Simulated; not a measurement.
The cell is COD entry 1510171, as deposited and not checked against the literature; nothing was relaxed.

YGeAu: DFT, PBE, all-electron LAPW, scalar-relativistic.

```yaml
crystal:
  lattice:
    - [4.4099991207, 0.0, 0.0]
    - [-2.2049995603, 3.8191712692, 0.0]
    - [0.0, 0.0, 7.3086]
  atoms:
    - { symbol: "Y", position: [0.0, 0.0, 0.0341] }
    - { symbol: "Y", position: [0.0, 0.0, 0.5341] }
    - { symbol: Ge, position: [0.3333333333, 0.6666666667, 0.825] }
    - { symbol: Ge, position: [0.6666666667, 0.3333333333, 0.325] }
    - { symbol: Au, position: [0.3333333333, 0.6666666667, 0.25] }
    - { symbol: Au, position: [0.6666666667, 0.3333333333, 0.75] }
kpoints:
  mp_grid: { grid: [7, 7, 4] }
  band_path:
    path:
      - [0.0, 0.0, 0.0]
      - [0.5, 0.0, 0.0]
      - [0.3333333333, 0.3333333333, 0.0]
      - [0.0, 0.0, 0.0]
      - [0.0, 0.0, 0.5]
      - [0.5, 0.0, 0.5]
      - [0.3333333333, 0.3333333333, 0.5]
      - [0.0, 0.0, 0.5]
      - [0.5, 0.0, 0.5]
    npoints: 8
scf:
  occupations: { method: fermi_dirac, width: 0.05 }
hamiltonian:
  xc: pbe
  pseudopotentials: { kind: all_electron, lapw: { basis_error: 0.001 } }
output:
  forces: true
  stress: true
  eigenvalues: true
  fatbands: true
  populations: true
  dos: { projected: true, de: 0.2, e_range: [-14, 8] }
```

Output:

```
Y: projections on atomic orbitals take those of the free atom 1s2 2s2 2p6 3s2 3p6 3d10 4s2 4p6 4d1 5s2, of charge +0.00 (hamiltonian.pseudopotentials.projection_atoms)
Ge: projections on atomic orbitals take those of the free atom 1s2 2s2 2p6 3s2 3p6 3d10 4s2 4p2, of charge +0.00 (hamiltonian.pseudopotentials.projection_atoms)
Au: projections on atomic orbitals take those of the free atom 1s2 2s2 2p6 3s2 3p6 3d10 4s2 4p6 4d10 4f14 5s2 5p6 5d10 6s1, of charge +0.00 (hamiltonian.pseudopotentials.projection_atoms)
LAPW: plane waves up to 8.770 Å⁻¹, error target 1.0e-3 eV per atom; small_component_spin mean_spin; Ge in spheres of 1.262 Å, 22 of its electrons in bands, Dirac shells []; Y in spheres of 1.342 Å, 29 of its electrons in bands, Dirac shells []; Au in spheres of 1.342 Å, 43 of its electrons in bands, Dirac shells []
Engine: dft
Pseudopotentials: kind: all_electron
Pseudopotential: Y, LAPW, valence charge 29, Koelling and Harmon's equation, gaussian nucleus
Pseudopotential: Ge, LAPW, valence charge 22, Koelling and Harmon's equation, gaussian nucleus
Pseudopotential: Au, LAPW, valence charge 43, Koelling and Harmon's equation, gaussian nucleus
Functional definition: PBE
  parameter kappa = 0.804
  parameter beta = 0.06672455060314922
  exchange = pbe_x(kappa = kappa, mu = beta*pi^2/3)
  correlation = pbe_c(beta = beta)
Crystal: 6 atoms, lattice volume = 123.095 Å³
Basis set: ecut = 293.05684676849955 eV, 1401 PW (Γ), exchange–correlation at level 2
Bands: 113, of which v1, the nominal top of the filled ones, is band 94 counted from 1 (93 counted from 0)
Symmetry: 12 space group operations
Space group: P63mc (ITA 186), of the structure as read, at distance tolerance 5.0e-5 Å
k-points: 24 of 196 (time reversal used)
Non-local potential: Y, projectors of the file, none
Non-local potential: Ge, projectors of the file, none
Non-local potential: Au, projectors of the file, none
Initial density: superposition of atomic densities (chi_scale 0.1, normalization cell, long waves kept (reshape's long-wave potential 0.00 eV rms))
Initial wavefunctions: plane waves of lowest kinetic energy (no species holds an atomic orbital)
Functional: x = pbe(κ = 0.804, μ = 0.2195149727645171), c = pbe(β = 0.06672455060314922)
iter 1 solved again at ethr=1.72e-3 eV; its pass at ethr=1.00e-1 eV (dr2=3.24e0 eV) is discarded
SCF iter   1: F=—  HF=-1332928.504749 eV  |F-HF|=—  |Δ(HF+E_count)|=         —  Δρ=4.18e-2  dr2=3.25e0  ethr=1.72e-3  ⟨swp⟩=2.0  Hψ=16753  notcnv=0
preconditioner: auto → LDOS  [insulator: Δε(μ)=0.208 eV  Ē_g=18.335 eV  σ=0.050 eV  W_gap=0.73  n_scr=42 (ndim 8)  ℏωp=27.6 eV  f_vac=0.020  D(μ)=0.80/eV (n_scr^D=2)  ε∞_Penn≈3.3  β→1.0]
SCF iter   2: F=—  HF=-1332934.153222 eV  |F-HF|=—  |Δ(HF+E_count)|=    5.65e0  Δρ=5.06e-2  dr2=6.44e0  ethr=1.72e-3  ⟨swp⟩=3.0  Hψ=9149  notcnv=0  recentre
iter 3 solved again at ethr=1.78e-5 eV; its pass at ethr=1.72e-3 eV (dr2=3.34e-2 eV) is discarded
SCF iter   3: F=—  HF=-1332926.132708 eV  |F-HF|=—  |Δ(HF+E_count)|=    8.02e0  Δρ=4.49e-3  dr2=3.34e-2  ethr=1.78e-5  ⟨swp⟩=2.0  Hψ=13568  notcnv=0
SCF iter   4: F=—  HF=-1332926.110800 eV  |F-HF|=—  |Δ(HF+E_count)|=         —  Δρ=1.60e-3  dr2=4.69e-3  ethr=1.78e-5  ⟨swp⟩=2.0  Hψ=7900  notcnv=0
the basis was enlarged: its passes take 335.5 KiB over the memory plan, 2 of 2 planned eigensolver slots
SCF iter   5: F=—  HF=-1332926.108774 eV  |F-HF|=—  |Δ(HF+E_count)|=   2.03e-3  Δρ=7.49e-4  dr2=7.24e-4  ethr=2.50e-6  ⟨swp⟩=2.1  Hψ=7902  notcnv=0
SCF iter   6: F=—  HF=-1332926.108785 eV  |F-HF|=—  |Δ(HF+E_count)|=   1.08e-5  Δρ=3.55e-4  dr2=2.06e-4  ethr=3.85e-7  ⟨swp⟩=2.8  Hψ=7929  notcnv=0
SCF iter   7: F=—  HF=-1332926.108713 eV  |F-HF|=—  |Δ(HF+E_count)|=   7.17e-5  Δρ=6.99e-5  dr2=7.18e-6  ethr=1.10e-7  ⟨swp⟩=2.9  Hψ=7942  notcnv=0
SCF iter   8: F=—  HF=-1332926.108708 eV  |F-HF|=—  |Δ(HF+E_count)|=   4.80e-6  Δρ=1.43e-5  dr2=1.72e-7  ethr=3.82e-9  ⟨swp⟩=3.0  Hψ=7959  notcnv=0
SCF iter   9: F=-1332926.108709 eV  HF=-1332926.108709 eV  |F-HF|=1.75e-8  |Δ(HF+E_count)|=   2.98e-7  Δρ=4.69e-6  dr2=3.36e-8  ethr=9.17e-11  ⟨swp⟩=3.0  Hψ=8298  notcnv=0
SCF 1 converged in 9 iterations: F = -1332926.108709 eV  dr2 = 3.36e-8
NSCF: frozen V_eff on 65 k-points
SCF converged after 9 iterations
Free energy (F): -1332926.108709 eV
Harris-Foulkes:  -1332926.108709 eV  (|F-HF|=1.75e-8)
Internal energy: -1332926.100435 eV  (E = F + TS)
E sigma→0 (E₀):  -1332926.104572 eV
Entropy (-TS):   -0.008273 eV (-1.379 meV/atom)
Fermi energy:    17.470458 eV
--- Per-component energies (eV) ---
  E_band       = -17439.880203
  E_kinetic    = 1485683.009186
  E_xc         = -30144.575006
  E_electrostatic = -2788464.534615  (all electrons and nuclei)
  E_smearing   = -0.008273  (= −TS)
  E_closure    = 0.000000  (closes the sum)
  E_atoms      = -1332896.390194  (free atoms, spherical and without spin; not in F)
  Σ components = -1332926.108709   (vs F -1332926.108709, Δ=0.00e0)
  Basis errors (estimates in eV, not in F): energy 2.9e-4 per atom: plane waves 2.5e-4 (1.4e-4 summed), levels above the bands 4.5e-79, relativity 4.0e-8, radial functions 4.0e-5, core shells 1.4e-7; eigenvalues (radial functions only) 1.1e-6; not estimated: angular momenta, meshes, grids; target (lapw.basis_error) 1.0e-3; muffin-tin radii Ge 1.262 Å, Y 1.342 Å, Au 1.342 Å
--- Forces (eV/Å), atoms counted from 1 ---
  atom   1  Y      0.00000000    -0.00000000    -0.00887015
  atom   2  Y     -0.00000000     0.00000000    -0.00887015
  atom   3  Ge     0.00000000    -0.00000000     0.02938550
  atom   4  Ge    -0.00000000     0.00000000     0.02938550
  atom   5  Au     0.00000000    -0.00000000    -0.02052757
  atom   6  Au     0.00000000     0.00000000    -0.02052757
  max |Σ_I F_I| component: 2.44e-5 eV/Å
--- Stress (GPa, compression-positive) ---
        4.197875      -0.000000      -0.000000
       -0.000000       4.197875       0.000000
       -0.000000       0.000000       2.631744
  P = ⅓ Tr σ = 3.6758 GPa (36.758 kbar)
--- Band table (eV; the first three rows and the last of 24) ---
  k-point 0: bands = ["-346.4824", "-346.4824", "-306.6506", "-306.6506", "-306.6506", "-306.6506", "-306.6384", "-306.6384", "-306.6384", "-306.6384", "-306.6277", "-306.6277", "-264.1919", "-264.1919", "-264.1886", "-264.1886", "-264.1886", "-264.1886", "-146.3990", "-146.3990", "-128.8022", "-128.8022", "-128.7976", "-128.7976", "-128.7976", "-128.7976", "-128.7958", "-128.7958", "-128.7958", "-128.7958", "-93.5432", "-93.5432", "-93.5194", "-93.5194", "-93.5194", "-93.5194", "-89.3269", "-89.3269", "-62.4004", "-62.4004", "-62.4001", "-62.4001", "-62.3888", "-62.3888", "-62.3888", "-62.3888", "-62.3757", "-62.3757", "-62.3757", "-62.3757", "-62.3702", "-62.3702", "-40.7820", "-40.7820", "-40.7820", "-40.7820", "-40.6482", "-40.6477", "-25.7511", "-25.7322", "-7.3105", "-7.3105", "-7.3092", "-7.3092", "-7.2995", "-7.2978", "-7.2856", "-7.2856", "-7.2829", "-7.2829", "-5.9674", "-5.7517", "-5.7517", "-5.7200", "-5.7200", "-5.6748", "6.3980", "7.6435", "10.9843", "10.9843", "11.2586", "11.2586", "11.6404", "11.8447", "11.8447", "12.0564", "12.2956", "12.2956", "12.8685", "15.9622", "15.9622", "17.0665", "17.8259", "17.9192", "18.2248", "18.2248", "18.3392", "18.3392", "18.8807", "19.3634", "19.3634", "20.8641", "20.8641", "22.1033", "22.1353", "22.1353", "22.2214", "23.2705", "23.2705", "24.5503", "24.6340", "26.0135", "26.5881"]
  k-point 1: bands = ["-346.4824", "-346.4824", "-306.6506", "-306.6506", "-306.6506", "-306.6506", "-306.6384", "-306.6384", "-306.6384", "-306.6384", "-306.6277", "-306.6277", "-264.1919", "-264.1919", "-264.1886", "-264.1886", "-264.1886", "-264.1886", "-146.3990", "-146.3990", "-128.8022", "-128.8022", "-128.7976", "-128.7976", "-128.7976", "-128.7976", "-128.7958", "-128.7958", "-128.7958", "-128.7958", "-93.5432", "-93.5432", "-93.5194", "-93.5194", "-93.5194", "-93.5194", "-89.3269", "-89.3269", "-62.4004", "-62.4004", "-62.4001", "-62.4001", "-62.3888", "-62.3888", "-62.3888", "-62.3888", "-62.3757", "-62.3757", "-62.3757", "-62.3757", "-62.3702", "-62.3702", "-40.7820", "-40.7820", "-40.7820", "-40.7820", "-40.6482", "-40.6478", "-25.7484", "-25.7350", "-7.3104", "-7.3104", "-7.3095", "-7.3095", "-7.2992", "-7.2980", "-7.2851", "-7.2851", "-7.2832", "-7.2832", "-5.9259", "-5.7471", "-5.7471", "-5.7247", "-5.7247", "-5.7190", "6.5531", "7.4262", "11.0292", "11.0292", "11.2268", "11.2268", "11.6146", "11.7382", "11.8869", "11.8869", "12.2048", "12.2048", "13.7273", "16.2233", "16.2233", "16.6249", "17.4969", "17.7010", "17.7010", "17.8133", "18.4666", "18.4666", "19.3674", "19.3674", "19.7949", "20.8522", "20.8522", "21.1830", "21.5744", "22.7765", "22.7765", "23.0601", "23.0601", "24.2955", "25.9595", "25.9595", "26.1649"]
  k-point 2: bands = ["-346.4824", "-346.4824", "-306.6506", "-306.6506", "-306.6506", "-306.6506", "-306.6384", "-306.6384", "-306.6384", "-306.6384", "-306.6277", "-306.6277", "-264.1919", "-264.1919", "-264.1886", "-264.1886", "-264.1886", "-264.1886", "-146.3990", "-146.3990", "-128.8022", "-128.8022", "-128.7976", "-128.7976", "-128.7976", "-128.7976", "-128.7958", "-128.7958", "-128.7958", "-128.7958", "-93.5432", "-93.5432", "-93.5194", "-93.5194", "-93.5194", "-93.5194", "-89.3269", "-89.3269", "-62.4004", "-62.4004", "-62.4001", "-62.4001", "-62.3888", "-62.3888", "-62.3888", "-62.3888", "-62.3757", "-62.3757", "-62.3757", "-62.3757", "-62.3702", "-62.3702", "-40.7820", "-40.7820", "-40.7820", "-40.7820", "-40.6480", "-40.6480", "-25.7417", "-25.7417", "-7.3100", "-7.3100", "-7.3100", "-7.3100", "-7.2986", "-7.2986", "-7.2841", "-7.2841", "-7.2841", "-7.2841", "-5.8238", "-5.8238", "-5.7359", "-5.7359", "-5.7359", "-5.7359", "6.9595", "6.9595", "11.1337", "11.1337", "11.1337", "11.1337", "11.5917", "11.5917", "12.0231", "12.0231", "12.0231", "12.0231", "15.1998", "15.1998", "16.8846", "16.8846", "16.8846", "16.8846", "17.6975", "17.6975", "18.8538", "18.8538", "18.8538", "18.8538", "20.3056", "20.3056", "21.7424", "21.7424", "21.7424", "21.7424", "22.4848", "22.4848", "24.5764", "24.5764", "24.5764", "24.5764", "27.5014"]
  k-point 23: bands = ["-346.4824", "-346.4824", "-306.6506", "-306.6506", "-306.6506", "-306.6506", "-306.6384", "-306.6384", "-306.6384", "-306.6384", "-306.6277", "-306.6277", "-264.1919", "-264.1919", "-264.1886", "-264.1886", "-264.1886", "-264.1886", "-146.3990", "-146.3990", "-128.8022", "-128.8022", "-128.7976", "-128.7976", "-128.7976", "-128.7976", "-128.7958", "-128.7958", "-128.7958", "-128.7958", "-93.5432", "-93.5432", "-93.5194", "-93.5194", "-93.5194", "-93.5194", "-89.3269", "-89.3269", "-62.4004", "-62.4004", "-62.4001", "-62.4001", "-62.3888", "-62.3888", "-62.3888", "-62.3888", "-62.3757", "-62.3757", "-62.3757", "-62.3757", "-62.3702", "-62.3702", "-40.7825", "-40.7825", "-40.7823", "-40.7823", "-40.6479", "-40.6479", "-25.7384", "-25.7384", "-7.3119", "-7.3119", "-7.3080", "-7.3080", "-7.2947", "-7.2947", "-7.2855", "-7.2855", "-7.2835", "-7.2835", "-5.8061", "-5.8061", "-5.7981", "-5.7981", "-5.7746", "-5.7746", "8.0049", "8.0049", "11.2033", "11.2033", "11.6170", "11.6170", "11.8084", "11.8084", "11.9871", "11.9871", "12.3918", "12.3918", "12.8382", "12.8382", "14.4156", "14.4156", "16.0417", "16.0417", "17.9198", "17.9198", "19.4567", "19.4567", "19.9007", "19.9007", "20.9523", "20.9523", "21.4698", "21.4698", "22.0800", "22.0800", "23.9473", "23.9473", "24.9976", "24.9976", "26.5538", "26.5538", "27.2641"]
--- Löwdin populations: 6 sites ---
  site symbol       q [e]
     0      Y     38.6996
     1      Y     38.6996
     2     Ge     32.7617
     3     Ge     32.7617
     4     Au     78.3485
     5     Au     78.3485
  spilling = 0.001268 (of n_electrons = 300.000000)
```

populations.tsv:

```
# site	symbol	l	j	q
# orbitals = lowdin
# n_electrons = 300.000000
# spilling = 0.001268
# projection_atom_Y: 1s2 2s2 2p6 3s2 3p6 3d10 4s2 4p6 4d1 5s2
# projection_atom_Ge: 1s2 2s2 2p6 3s2 3p6 3d10 4s2 4p2
# projection_atom_Au: 1s2 2s2 2p6 3s2 3p6 3d10 4s2 4p6 4d10 4f14 5s2 5p6 5d10 6s1
0	Y	0_1S	-	1.999998
0	Y	0_2S	-	1.999910
0	Y	0_3S	-	1.998314
0	Y	0_4S	-	1.964328
0	Y	0_5S	-	0.506278
0	Y	1_2P	-	6.000000
0	Y	1_3P	-	5.999942
0	Y	1_4P	-	5.986085
0	Y	2_3D	-	9.999981
0	Y	2_4D	-	2.244773
1	Y	0_1S	-	1.999998
1	Y	0_2S	-	1.999910
1	Y	0_3S	-	1.998314
1	Y	0_4S	-	1.964328
1	Y	0_5S	-	0.506278
1	Y	1_2P	-	6.000000
1	Y	1_3P	-	5.999942
1	Y	1_4P	-	5.986085
1	Y	2_3D	-	9.999981
1	Y	2_4D	-	2.244773
2	Ge	0_1S	-	1.999992
2	Ge	0_2S	-	1.999590
2	Ge	0_3S	-	1.990782
2	Ge	0_4S	-	1.465309
2	Ge	1_2P	-	5.999993
2	Ge	1_3P	-	5.997599
2	Ge	1_4P	-	3.312157
2	Ge	2_3D	-	9.996288
3	Ge	0_1S	-	1.999992
3	Ge	0_2S	-	1.999590
3	Ge	0_3S	-	1.990782
3	Ge	0_4S	-	1.465309
3	Ge	1_2P	-	5.999993
3	Ge	1_3P	-	5.997599
3	Ge	1_4P	-	3.312157
3	Ge	2_3D	-	9.996288
4	Au	0_1S	-	1.999999
4	Au	0_2S	-	1.999979
4	Au	0_3S	-	1.999738
4	Au	0_4S	-	1.997478
4	Au	0_5S	-	1.967616
4	Au	0_6S	-	0.848441
4	Au	1_2P	-	6.000000
4	Au	1_3P	-	5.999999
4	Au	1_4P	-	5.999935
4	Au	1_5P	-	5.994091
4	Au	2_3D	-	10.000000
4	Au	2_4D	-	9.999982
4	Au	2_5D	-	9.541234
4	Au	3_4F	-	13.999982
5	Au	0_1S	-	1.999999
5	Au	0_2S	-	1.999979
5	Au	0_3S	-	1.999738
5	Au	0_4S	-	1.997478
5	Au	0_5S	-	1.967616
5	Au	0_6S	-	0.848441
5	Au	1_2P	-	6.000000
5	Au	1_3P	-	5.999999
5	Au	1_4P	-	5.999935
5	Au	1_5P	-	5.994091
5	Au	2_3D	-	10.000000
5	Au	2_4D	-	9.999982
5	Au	2_5D	-	9.541234
5	Au	3_4F	-	13.999982
```

Time and hardware: the run behind this (6 atoms in its input) took 3.8 min of wall time on 2 threads (processor not recorded). The program was a development build.
